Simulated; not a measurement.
Clean, relaxed (110) surface of CaF₂, space group Fm-3m (No. 225) (top face towards +c; atoms held fixed, by place in the list: 1, 2, 3, 4, 5, 6):

```
CELL_PARAMETERS angstrom
3.83306 0.00000 0.00000
0.00000 5.42076 0.00000
0.00000 0.00000 22.74959
ATOMIC_POSITIONS crystal
Ca 0.50000 0.50000 0.37363
F 0.00000 0.75000 0.37363
F 0.00000 0.25000 0.37363
Ca 0.00000 0.00000 0.45788
F 0.50000 0.25000 0.45788
F 0.50000 0.75000 0.45788
Ca 0.50000 0.50000 0.54589
F 0.00000 0.74841 0.54180
F 0.00000 0.25159 0.54180
Ca 0.00000 0.00000 0.61957
F 0.50000 0.23751 0.62695
F 0.50000 0.76249 0.62695
```

Method: DFT PBEsol, scalar-relativistic, plane waves, PAW. Settings: cutoff 420 eV, Γ-centred mesh 7×5×1 on the computed 12-atom cell, Gaussian smearing of 0.05 eV; no spin polarisation. A dipole correction removes the field between periodic images along c.

With the adsorbate the run is spin-polarised, so any moments that the slab's own atoms take up count into E_ads.

The adsorption energy is E(slab + adsorbate) − E(slab) − E(free adsorbate, spin-polarised where open-shell). With the adsorbate the cell is lengthened along c to keep the vacuum.

(1) F (atom) is put at the top (F) at (0.50, 0.24) site, one adsorbate per 20.8 Å². What structure does it relax to?

Each end is the local minimum or symmetric point that its start leads to. The slab is only 5.7 Å thick, so the energies aren't converged with thickness.

Answers

(1) E_ads = -1.10 eV. Contacts: F–F 1.93 Å, F–Ca 2.64 Å.

```
CELL_PARAMETERS angstrom
3.83306 0.00000 0.00000
0.00000 5.42076 0.00000
0.00000 0.00000 24.74959
ATOMIC_POSITIONS crystal
Ca 0.50000 0.50000 0.34344
F 0.00000 0.75000 0.34344
F 0.00000 0.25000 0.34344
Ca 0.00000 0.00000 0.42088
F 0.50000 0.25000 0.42088
F 0.50000 0.75000 0.42088
Ca 0.50000 0.50156 0.49824
F 0.00000 0.74472 0.49688
F 0.00000 0.24138 0.50091
Ca 0.00000 0.97256 0.57689
F 0.50000 0.22940 0.57389
F 0.50000 0.74227 0.57145
F 0.50000 0.08821 0.64552
```

Wall-clock times, where recorded: PBEsol cell relaxation (3 atoms), 13 s on one thread; PBEsol single point, 2.4 min on 4 threads; PBEsol relaxation (3 runs, 12 to 13 atoms), 71 s to 11 min each on 2 threads. They ran on various Arm Neoverse and Intel Xeon processors (where recorded). Launch command of the longest: `dft run input.yaml --threads 2 --pin off --max-ram 5120MiB --backend cpu --events-out ev --progress --plain --runs-dir out`. Each time covers all that its run computed. Some hosts were shared, and the program was a development build.
